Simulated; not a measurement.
# AlPO4 (P3_121): compression over a wide range

An exercise on one series of results from a longer session: the logs are not shown, and one member is left open.

Method: DFT PBEsol, scalar-relativistic, plane waves, PAW.

## The starting structure

Symmetry: P3_121, No. 152, trigonal system. Conventional cell: a = 4.979 Å, b = 4.979 Å, c = 11.021 Å, α = 90.00°, β = 90.00°, γ = 120.00°. Around Al (site symmetry 2) lie 4 O at 1.74 to 1.75 Å. Around P (site symmetry 2) lie 4 O at 1.54 Å. O (site symmetry 1) has 1 P at 1.54 Å and 1 Al at 1.75 Å as nearest neighbours. Around O (site symmetry 1) lie 1 P at 1.54 Å and 1 Al at 1.74 Å.

Structure file:

```
Al P O
1.0
     4.97876    0.00000    0.00000
    -2.48938    4.31173    0.00000
     0.00000    0.00000   11.02106
Al P O
3 3 12
Direct
  0.46715 0.00000 0.33333
  0.00000 0.46715 0.66667
  0.53285 0.53285 0.00000
  0.46729 0.00000 0.83333
  0.00000 0.46729 0.16667
  0.53271 0.53271 0.50000
  0.41443 0.25730 0.88380
  0.74270 0.15713 0.21713
  0.84287 0.58557 0.55047
  0.25730 0.41443 0.11620
  0.15713 0.74270 0.78287
  0.58557 0.84287 0.44953
  0.41537 0.29110 0.39750
  0.70890 0.12427 0.73084
  0.87573 0.58463 0.06417
  0.29110 0.41537 0.60250
  0.12427 0.70890 0.26916
  0.58463 0.87573 0.93583
```

This cell comes from an earlier session at PBEsol: 13.144 Å³/atom at 0.03 GPa, on a 6×6×4 mesh.

Set-up of the first run:

File input.yaml:

```yaml
crystal:
  lattice:
    - [4.9114708746, 0.0, 0.0]
    - [-2.4557354373, 4.2534585474, 0.0]
    - [0.0, 0.0, 10.8721114373]
  atoms:
    - { symbol: Al, position: [0.4671492868, 0.0, 0.3333333333] }
    - { symbol: Al, position: [0.0, 0.4671492868, 0.6666666667] }
    - { symbol: Al, position: [0.5328507132, 0.5328507132, 0.0] }
    - { symbol: P, position: [0.4672915415, 0.0, 0.8333333333] }
    - { symbol: P, position: [0.0, 0.4672915415, 0.1666666667] }
    - { symbol: P, position: [0.5327084585, 0.5327084585, 0.5] }
    - { symbol: O, position: [0.4144264502, 0.2572969532, 0.8837985578] }
    - { symbol: O, position: [0.7427030468, 0.157129497, 0.2171318912] }
    - { symbol: O, position: [0.842870503, 0.5855735498, 0.5504652245] }
    - { symbol: O, position: [0.2572969532, 0.4144264502, 0.1162014422] }
    - { symbol: O, position: [0.157129497, 0.7427030468, 0.7828681088] }
    - { symbol: O, position: [0.5855735498, 0.842870503, 0.4495347755] }
    - { symbol: O, position: [0.4153723266, 0.2911017859, 0.3975039179] }
    - { symbol: O, position: [0.7088982141, 0.1242705407, 0.7308372512] }
    - { symbol: O, position: [0.8757294593, 0.5846276734, 0.0641705846] }
    - { symbol: O, position: [0.2911017859, 0.4153723266, 0.6024960821] }
    - { symbol: O, position: [0.1242705407, 0.7088982141, 0.2691627488] }
    - { symbol: O, position: [0.5846276734, 0.8757294593, 0.9358294154] }
basis:
  ecutwfc: 420
  ecutrho_ratio: 4
kpoints:
  mp_grid: { grid: [6, 6, 4] }
hamiltonian:
  xc: pbesol
scf:
  occupations: { method: gaussian, width: 0.05 }
output:
  forces: true
  stress: true
  eigenvalues: true
relax:
  f_tol: 0.01
  max_steps: 40
  cell: { stress_tol: 0.1, fix: [volume] }
```

The run is started by

```
dft run input.yaml --threads 8 --pin off --max-ram 22528MiB --backend cpu --events-out ev --progress --plain --runs-dir out
```

Among the steps run: Volume × 0.96; Volume × 1.04; Volume × 0.92; Volume × 0.88; Volume × 0.84; Volume × 0.8.

One table of the session follows, with a row left open; its other results are not shown here.

| volume (Å³/atom) | energy above the lowest (meV/atom) | pressure (GPa) | gap on the mesh (eV) |
| --- | --- | --- | --- |
| 10.515 | 72.0 | 10.9 | 6.19 |
| 11.041 | 41.9 | 7.6 | 6.10 |
| 11.567 | ? | ? | ? |
| 12.092 | 8.8 | 2.9 | 5.88 |
| 12.618 | 2.0 | 1.3 | 5.76 |
| 13.144 | 0.0 | 0.0 | 5.66 |
| 13.670 | 1.6 | -1.0 | 5.58 |

Q: Estimate the row for volume (Å³/atom) = 11.567 from the others.

Worked estimate for «energy above the lowest (meV/atom)». A straight line through the neighbours (11.041, 41.9) and (12.092, 8.8) gives 41.9 + (8.8 − 41.9) × (11.567 − 11.041) / (12.092 − 11.041) = 25.3; a parabola fitted to 4 rows on both sides gives 21.5.

**Answer.** energy above the lowest (meV/atom): 21.5; pressure (GPa): 5.0; gap on the mesh (eV): 6.00. In «energy above the lowest (meV/atom)» the line misses by +3.8 and the parabola by 0.0.

To keep in mind: Other structures may be lower in enthalpy at these pressures.

Wall-clock times with 18 atoms in the input, where recorded: PBEsol fixed-volume relaxation (6 runs), 37 to 45 s each; PBEsol cell relaxation, 66 s. They ran on 8 threads of Arm Neoverse V1. The times give a sense of scale, and aren't a controlled comparison. The hosts were shared, so the times are rough. The program was a development build.
